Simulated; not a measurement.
How the vibrations of NbN change with volume

All numbers below come from DFT PBE, scalar-relativistic, plane waves, PAW. Plane waves to 420 eV; Γ-centred k mesh 16×16×16; Fermi-Dirac smearing of 0.15 eV. No spin polarisation. Phonons by linear response, acoustic sum rule imposed.

Equilibrium structure at this level:
Space group Fm-3m (No. 225). a = 4.423 Å, b = 4.423 Å, c = 4.423 Å, α = 90.00°, β = 90.00°, γ = 90.00°
```csv
atom,site,symmetry,x,y,z
Nb,4b,m-3m,0.5000,0.0000,0.0000
N,4a,m-3m,0.0000,0.0000,0.0000
```

In a metal, frequencies depend on the k mesh and the smearing, soft modes most.

Cells at 0.98 and 1.02 times the equilibrium volume were relaxed in shape and atoms as far as symmetry leaves them free; γ = −d ln ν / d ln V, modes matched by rank.

**Question.** Give the optical frequencies at Γ (cm⁻¹) at the three volumes and the mode Grüneisen parameters.

**Answer.**
```json
{"0.98 V": "401", "V": "376", "1.02 V": "351", "γ": "3.39", "degeneracy": "3"}
```

**Question.** What pressures hold the two strained cells, and what bulk modulus follows?

**Answer.** 6.45 GPa at 0.98 V and -5.78 GPa at 1.02 V, so B = −dP/d ln V ≈ 306 GPa.

Wall times, where recorded: PBE single point (2 runs, 2 atoms), 1.4 s each on one thread of AMD EPYC 9R45 (Zen 5); PBE phonon run (3 runs), 13 to 15 s each on one thread of AMD EPYC 9R45 (Zen 5); PBE cell relaxation (2 atoms), 27 s on one thread of AMD EPYC (Zen 3). This isn't a like-for-like benchmark. The hosts were shared, and the program was a development build.
